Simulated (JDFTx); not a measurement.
# AlCo3C (Pm-3m) in JDFTx: reference runs

Aim: a first look at AlCo3C with PBE, on the cell as given.

Everything below comes from runs of JDFTx 1.7.0 (patched build). Logs are shortened: lines on timing, memory, paths and dates and some standing lists are left out, and cuts for length are marked. The log counts tension as positive stress, the text compression.

## (1) The crystal as given

Symmetry: Pm-3m, No. 221, cubic system. The conventional cell has a = 3.723 Å, b = 3.723 Å, c = 3.723 Å, α = 90.00°, β = 90.00°, γ = 90.00°. Co (site symmetry 4/mmm) has 2 C at 1.86 Å as nearest neighbours. Al (site symmetry m-3m) is surrounded by 12 Co at 2.63 Å. C (site symmetry m-3m) has 6 Co at 1.86 Å as nearest neighbours.

The cell comes from a database or a generator and needn't be the stable form of this composition.

## (2) Single point, PBE, collinear spin, ferromagnetic start

File AlCo3C.in:

```
lattice \
    7.0352821764     0.0000000000     0.0000000000 \
    0.0000000000     7.0352821764     0.0000000000 \
    0.0000000000     0.0000000000     7.0352821764
coords-type Lattice
ion Co     0.5000000000     0.5000000000     0.0000000000 1
ion Co     0.5000000000     0.0000000000     0.5000000000 1
ion Co     0.0000000000     0.5000000000     0.5000000000 1
ion Al     0.0000000000     0.0000000000     0.0000000000 1
ion C      0.5000000000     0.5000000000     0.5000000000 1

ion-species pseudo/Co.upf
ion-species pseudo/Al.upf
ion-species pseudo/C.upf
elec-cutoff 48 384
elec-ex-corr gga-PBE
kpoint-folding 7 7 7
elec-smearing Fermi 0.0018374661
elec-n-bands 41
spintype z-spin
initial-magnetic-moments Co 2 2 2
elec-initial-magnetization 6 no
electronic-SCF nIterations 100 energyDiffThreshold 1e-09
electronic-minimize nIterations 30 energyDiffThreshold 1e-7
converge-empty-states yes
forces-output-coords Cartesian

dump-name run.$VAR
dump End Ecomponents EigStats BandEigs Kpoints Forces Stress
```

Potentials or basis: PseudoDojo-SR-PBE-0.5-standard.

The run is started by

```console
$ jdftx -c 1 -i AlCo3C.in -o AlCo3C.out
```

The program printed:

```text
*************** JDFTx 1.7.0 (patched build) ***************

Input parsed successfully to the following command list (including defaults):
[... the input with its defaults ...]

---------- Setting up symmetries ----------

Found 48 point-group symmetries of the bravais lattice
Found 48 space-group symmetries with basis
Applied RMS atom displacement 0 bohrs to make symmetries exact.

---------- Initializing the Grid ----------
R =
[      7.03528            0            0  ]
[            0      7.03528            0  ]
[            0            0      7.03528  ]
unit cell volume = 348.213
G =
[   0.893096          0          0  ]
[          0   0.893096          0  ]
[          0          0   0.893096  ]
Minimum fftbox size, Smin = [  64  64  64  ]
Chosen fftbox size, S = [  64  64  64  ]

---------- Initializing tighter grid for wavefunction operations ----------
R =
[      7.03528            0            0  ]
[            0      7.03528            0  ]
[            0            0      7.03528  ]
unit cell volume = 348.213
G =
[   0.893096          0          0  ]
[          0   0.893096          0  ]
[          0          0   0.893096  ]
Minimum fftbox size, Smin = [  44  44  44  ]
Chosen fftbox size, S = [  48  48  48  ]

---------- Exchange Correlation functional ----------
Initalized PBE GGA exchange.
Initalized PBE GGA correlation.

---------- Setting up pseudopotentials ----------
Width of ionic core gaussian charges (only for fluid interactions / plotting) set to 0

Reading pseudopotential file 'pseudo/Co.upf':
  'Co' pseudopotential, 'PBE' functional
  Generated using ONCVPSP code by D. R. Hamann
  17 valence electrons, 4 orbitals, 6 projectors, 1001 radial grid points, with lMax = 2
    3S    l: 0   occupation:  2.0   eigenvalue: -3.763303
    3P    l: 1   occupation:  6.0   eigenvalue: -2.412101
    3D    l: 2   occupation:  7.0   eigenvalue: -0.301498
    4S    l: 0   occupation:  2.0   eigenvalue: -0.201022
  Core radius for overlap checks: 1.60 bohrs.

Reading pseudopotential file 'pseudo/Al.upf':
  'Al' pseudopotential, 'PBE' functional
  Generated using ONCVPSP code by D. R. Hamann
  3 valence electrons, 2 orbitals, 6 projectors, 1001 radial grid points, with lMax = 2
    3S    l: 0   occupation:  2.0   eigenvalue: -0.284914
[... 43 lines left out ...]
	FillingsUpdate:  mu: +0.655742578  nElectrons: 58.000000  magneticMoment: [ Abs: 0.06214  Tot: -0.02176 ]
LCAOMinimize: Iter:  19  F: -435.0556230913305171  |grad|_K:  8.410e-07  alpha:  4.990e-01  linmin: -1.680e-04  cgtest:  4.739e-05
LCAOMinimize: Converged (|Delta F|<1.000000e-06 for 2 iters).

-------- Electronic minimization -----------
Will mix electronic density at each iteration.
	FillingsUpdate:  mu: +0.655742578  nElectrons: 58.000000  magneticMoment: [ Abs: 0.06214  Tot: -0.02176 ]
	FillingsUpdate:  mu: +0.653263960  nElectrons: 58.000000  magneticMoment: [ Abs: 0.06214  Tot: -0.02176 ]
SCF: Cycle:  0   F: -435.100756658517014   dF: -4.513e-02   |Residual|: 5.008e-01   |deigs|: 1.049e-01
	FillingsUpdate:  mu: +0.554409655  nElectrons: 58.000000  magneticMoment: [ Abs: 0.04219  Tot: -0.02354 ]
SCF: Cycle:  1   F: -435.125339811440483   dF: -2.458e-02   |Residual|: 3.559e-01   |deigs|: 8.944e-02
	FillingsUpdate:  mu: +0.603803599  nElectrons: 58.000000  magneticMoment: [ Abs: 0.02829  Tot: -0.01609 ]
SCF: Cycle:  2   F: -435.321665967132390   dF: -1.963e-01   |Residual|: 7.724e-02   |deigs|: 4.291e-02
	FillingsUpdate:  mu: +0.598451180  nElectrons: 58.000000  magneticMoment: [ Abs: 0.01376  Tot: -0.00941 ]
SCF: Cycle:  3   F: -435.325490335997472   dF: -3.824e-03   |Residual|: 2.552e-02   |deigs|: 5.342e-03
	FillingsUpdate:  mu: +0.596434326  nElectrons: 58.000000  magneticMoment: [ Abs: 0.00447  Tot: -0.00345 ]
SCF: Cycle:  4   F: -435.325811459814474   dF: -3.211e-04   |Residual|: 7.762e-03   |deigs|: 2.228e-03
	FillingsUpdate:  mu: +0.597325096  nElectrons: 58.000000  magneticMoment: [ Abs: 0.00310  Tot: -0.00207 ]
SCF: Cycle:  5   F: -435.325840510177102   dF: -2.905e-05   |Residual|: 2.364e-03   |deigs|: 8.931e-04
	FillingsUpdate:  mu: +0.597057913  nElectrons: 58.000000  magneticMoment: [ Abs: 0.00152  Tot: -0.00093 ]
SCF: Cycle:  6   F: -435.325846391921573   dF: -5.882e-06   |Residual|: 4.984e-04   |deigs|: 2.360e-04
	FillingsUpdate:  mu: +0.597023528  nElectrons: 58.000000  magneticMoment: [ Abs: 0.00100  Tot: -0.00064 ]
SCF: Cycle:  7   F: -435.325846778256789   dF: -3.863e-07   |Residual|: 1.793e-04   |deigs|: 5.777e-05
	FillingsUpdate:  mu: +0.597008743  nElectrons: 58.000000  magneticMoment: [ Abs: 0.00041  Tot: -0.00024 ]
SCF: Cycle:  8   F: -435.325846876751257   dF: -9.849e-08   |Residual|: 1.242e-04   |deigs|: 4.041e-05
	FillingsUpdate:  mu: +0.597015076  nElectrons: 58.000000  magneticMoment: [ Abs: 0.00033  Tot: -0.00020 ]
SCF: Cycle:  9   F: -435.325846917142258   dF: -4.039e-08   |Residual|: 7.125e-05   |deigs|: 9.041e-05
	FillingsUpdate:  mu: +0.597019217  nElectrons: 58.000000  magneticMoment: [ Abs: 0.00023  Tot: -0.00014 ]
SCF: Cycle: 10   F: -435.325846931482886   dF: -1.434e-08   |Residual|: 2.959e-05   |deigs|: 4.181e-05
	FillingsUpdate:  mu: +0.597023550  nElectrons: 58.000000  magneticMoment: [ Abs: 0.00007  Tot: -0.00004 ]
SCF: Cycle: 11   F: -435.325846936524442   dF: -5.042e-09   |Residual|: 2.415e-05   |deigs|: 9.087e-05
	FillingsUpdate:  mu: +0.597021866  nElectrons: 58.000000  magneticMoment: [ Abs: 0.00008  Tot: -0.00005 ]
SCF: Cycle: 12   F: -435.325846938642997   dF: -2.119e-09   |Residual|: 5.855e-06   |deigs|: 5.992e-05
	FillingsUpdate:  mu: +0.597021304  nElectrons: 58.000000  magneticMoment: [ Abs: 0.00007  Tot: -0.00004 ]
SCF: Cycle: 13   F: -435.325846939279074   dF: -6.361e-10   |Residual|: 7.961e-06   |deigs|: 3.679e-05
	FillingsUpdate:  mu: +0.597021726  nElectrons: 58.000000  magneticMoment: [ Abs: 0.00002  Tot: -0.00001 ]
SCF: Cycle: 14   F: -435.325846939576593   dF: -2.975e-10   |Residual|: 1.936e-06   |deigs|: 2.309e-04
SCF: Converged (|Delta E|<1.000000e-09 for 2 iters).

Setting wave functions to eigenvectors of Hamiltonian
Converging empty states (this may take a while): |deigs|: 9.160e-04

# Stress tensor in Cartesian coordinates [Eh/a0^3]:
[  2.55165e-05            0            0  ]
[            0  2.55165e-05            0  ]
[            0            0  2.55165e-05  ]

# Ionic positions in lattice coordinates:
ion Co   0.500000000000000   0.500000000000000   0.000000000000000 1
ion Co   0.500000000000000   0.000000000000000   0.500000000000000 1
ion Co   0.000000000000000   0.500000000000000   0.500000000000000 1
ion Al   0.000000000000000   0.000000000000000   0.000000000000000 1
ion C   0.500000000000000   0.500000000000000   0.500000000000000 1

# Forces in Cartesian coordinates:
force Co   0.000000000000000   0.000000000000000  -0.000000000000000 1
force Co   0.000000000000000   0.000000000000000   0.000000000000000 1
force Co  -0.000000000000000  -0.000000000000000   0.000000000000000 1
force Al  -0.000000000000000  -0.000000000000000   0.000000000000000 1
force C  -0.000000000000000   0.000000000000000   0.000000000000000 1

# Energy components:
   Eewald =     -268.4753805906724438
       EH =      148.8420308679577033
     Eloc =     -412.6422488804894897
      Enl =      -56.4104363514873839
      Exc =      -87.4274845344355498
 Exc_core =       32.1647018015556796
       KE =      208.6236803779408149
-------------------------------------
     Etot =     -435.3251373096306907
       TS =        0.0007096299458931
-------------------------------------
        F =     -435.3258469395765928

IonicMinimize: Iter:   0  F: -435.325846939576593  |grad|_K:  3.938e-42
IonicMinimize: Converged (|grad|_K<1.000000e-04).

#--- Lowdin population analysis ---
# oxidation-state Co +0.593 +0.593 +0.593
# magnetic-moments Co -0.000 -0.000 -0.000
# oxidation-state Al -0.466
# magnetic-moments Al +0.000
# oxidation-state C -0.892
# magnetic-moments C +0.000

Dumping 'run.eigStats' ...
	eMin: -2.895917 at state 20 ( [ +0.000000 +0.000000 +0.000000 ] spin -1 )
	HOMO: +0.595649 at state 1 ( [ +0.000000 +0.000000 +0.142857 ] spin 1 )
	mu  : +0.597022
	LUMO: +0.597183 at state 30 ( [ +0.142857 +0.142857 +0.142857 ] spin -1 )
	eMax: +1.142693 at state 39 ( [ +0.428571 +0.428571 +0.428571 ] spin -1 )
	HOMO-LUMO gap: +0.001534
	Optical gap  : +0.002863 at state 21 ( [ +0.000000 +0.000000 +0.142857 ] spin -1 )
Done!
```

Wall time 6.3 min (1 thread of Intel Xeon Platinum 8488C (Sapphire Rapids), shared host); peak memory 0.49 GiB.

Results:

| Quantity | Value |
| --- | --- |
| Free energy | -11845.8198 eV |
| Pressure | -0.8 GPa |
| Band gap on the k mesh | none (metal or under the smearing width) |
| Net moment | 0.00 μB per cell |
| Absolute moment | 0.00 μB per cell |
| Loewdin charges | Co +0.59; Al -0.47; C -0.89 e |

Caveat: the atomic charges don't sum to the cell's charge; the starting moments collapsed, and a magnetic state may lie lower.
